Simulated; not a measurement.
The system is LiCd.

```
Cd Li
1.0
     0.00000    3.33242    3.33242
     3.33242    0.00000    3.33242
     3.33242    3.33242    0.00000
Cd Li
2 2
Direct
  0.00000 0.00000 0.00000
  0.25000 0.25000 0.25000
  0.50000 0.50000 0.50000
  0.75000 0.75000 0.75000
```

The cell comes from a database or a generator and needn't be the stable form of this composition.

```yaml
Program: an electronic-structure code
Task: single point
Functional: PBE
Potentials_or_basis: built-in PAW
Cutoff: "420 eV (not typed: the program's choice for these potentials)"
k_mesh: 7 × 7 × 7
Occupations: fermi-dirac, width 0.05 eV
Spin: no spin polarisation
```

On this cell: pressure 1.1 GPa; largest force zero by symmetry; band gap on the k mesh none (metal or under the smearing width).

The same run follows on a disturbed copy (atoms moved at random, drawn with an rms of 0.05 Å):

```xyz
4
Lattice="0.0000 3.3324 3.3324 3.3324 0.0000 3.3324 3.3324 3.3324 0.0000" Properties=species:S:1:pos:R:3 pbc="T T T"
Cd   -0.0033    0.0564   -0.0022
Cd    1.6393    1.6339    1.6337
Li    3.3290    3.3485    3.3322
Li    5.0279    4.9872    4.9950
```

Q: What does the disturbed cell give?

A: The energy (extrapolated to zero smearing) moves by +4.2 meV/atom; pressure 1.2 GPa; largest force 0.311 eV/Å; band gap on the k mesh none (metal or under the smearing width).

Forces in eV/Å, atoms in the order of the input:
```
Cd  -0.041 -0.289 -0.096
Cd   0.107  0.263  0.126
Li   0.001 -0.067 -0.034
Li  -0.067  0.093  0.004
```

Stress tensor (GPa, compression positive):
```
1.28 0.24 0.59
0.24 1.18 0.28
0.59 0.28 1.27
```

Of two timed runs behind this (PBE single point; inputs of 4 atoms), the shorter took 0.99 s of wall time and the longer 13 s, on 2 threads of Arm Neoverse V2. Launch command: `dft run input.yaml --threads 2 --pin off --max-ram 5120MiB --backend cpu --events-out ev --progress --plain --runs-dir out`. The hosts were shared, so the times are rough. The program was a development build.
